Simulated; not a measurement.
Runs of the program on TiAl. Symmetry: P-6m2, No. 187, hexagonal system. Conventional cell: a = 2.867 Å, b = 2.867 Å, c = 4.678 Å, α = 90.00°, β = 90.00°, γ = 120.00°. Ti (site symmetry -6m2) is surrounded by 6 Al at 2.87 Å and 6 Ti at 2.87 Å. Al (site symmetry -6m2) has 6 Ti at 2.87 Å and 6 Al at 2.87 Å as nearest neighbours. The cell comes from a database or a generator and needn't be the stable form of this composition.

```tsv
task	level	potentials or basis	cutoff (eV)	smearing	basis error allowed	pressure (GPa)	V0 of scaled cells (Å³/atom)	B0 (GPa)
single point	PBEsol	all-electron LAPW, scalar-relativistic	225	gaussian 0.05 eV	0.001 eV/atom	-2.9	-	-
band structure	PBEsol	all-electron PAW datasets made for the crystal	220	fermi-dirac 0.05 eV	-	-2.9	-	-
equation of state	PBEsol	all-electron LAPW, scalar-relativistic	-	fermi-dirac 0.05 eV	0.001 eV/atom	-	16.21	112
equation of state	r2SCAN	all-electron LAPW, scalar-relativistic	-	fermi-dirac 0.05 eV	0.001 eV/atom	-	16.50	(a)
band structure	PBEsol	all-electron LAPW, scalar-relativistic	225	fermi-dirac 0.05 eV	0.001 eV/atom	-2.9	-	-
band structure	PBEsol	all-electron LAPW, non-relativistic	225	fermi-dirac 0.05 eV	0.001 eV/atom	-2.6	-	-
band structure	LDA	all-electron LAPW, scalar-relativistic	225	fermi-dirac 0.05 eV	0.001 eV/atom	(b)	-	-
band structure	PBEsol	all-electron LAPW, inner shells corrected to Dirac's equation	225	fermi-dirac 0.05 eV	0.001 eV/atom	-2.9	-	-
```

Alike in all rows: no spin polarisation; cell as given; k mesh 11 × 11 × 6.

Fill in the values left out.

(a) 113; (b) -6.1.

Caveats: the cell was scaled at fixed shape and fractional positions, which overstates the stiffness of a crystal with free parameters, most of all of layers and chains (some runs).

Not every run made on this cell is shown here.

Wall time of the runs with 2 atoms in the input: PBEsol single point, 13 s; PBEsol band structure (4 runs), 12 to 17 s each; LDA band structure, 22 s; PBEsol equation of state, 1.8 min; r2SCAN equation of state, 1.9 min. They ran on one thread of Arm Neoverse V2 or Intel Xeon at 2.7 GHz. This isn't a like-for-like benchmark. The hosts were shared, so the times are rough. The program was a development build.
